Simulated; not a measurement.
**What moves the gap on the k mesh of BeTe?**

```xyz
2
Lattice="0.0000 2.7700 2.7700 2.7700 0.0000 2.7700 2.7700 2.7700 0.0000" Properties=species:S:1:pos:R:3 pbc="T T T"
Be    0.0000    0.0000    0.0000
Te    4.1550    4.1550    4.1550
```

Atom numbers follow the list: Be1, Te2.

The cell is COD entry 9008838, as deposited and not checked against the literature; nothing was relaxed. It differs from other determinations.

Computed with DFT, PBE, all-electron LAPW, scalar-relativistic.

Numerical set-up: a Γ-centred 11×11×11 k mesh, Fermi–Dirac smearing of 0.05 eV, basis error target 0.5 meV/atom, no spin polarisation.

Spin–orbit coupling is off unless a change turns it on.

Spin–orbit coupling changes the gaps of such heavy atoms strongly.

In this reference run the gap on the k mesh is 1.89 eV. Each change below is made alone, on the same k mesh, with fractional coordinates held unless an atom is moved; x, y and z are the Cartesian axes.

Q: One change shifts the gap on the k mesh by +0.35 eV. Which?
A. z strained by +3 % at fixed volume
B. volume scaled by 0.95
C. functional r2scan
D. spin-orbit coupling on
E. functional lda
F. volume scaled by 1.025

A: C. The others give: functional lda, -0.09 eV; spin-orbit coupling on, -0.30 eV; volume scaled by 1.025, +0.06 eV; z strained by +3 % at fixed volume, -0.19 eV; volume scaled by 0.95, -0.14 eV.

Cost: 7 timed runs behind this (inputs of 2 atoms) needed 13 to 60 s of wall time each (median 15 s), on one thread (processor not recorded). The program was a development build.
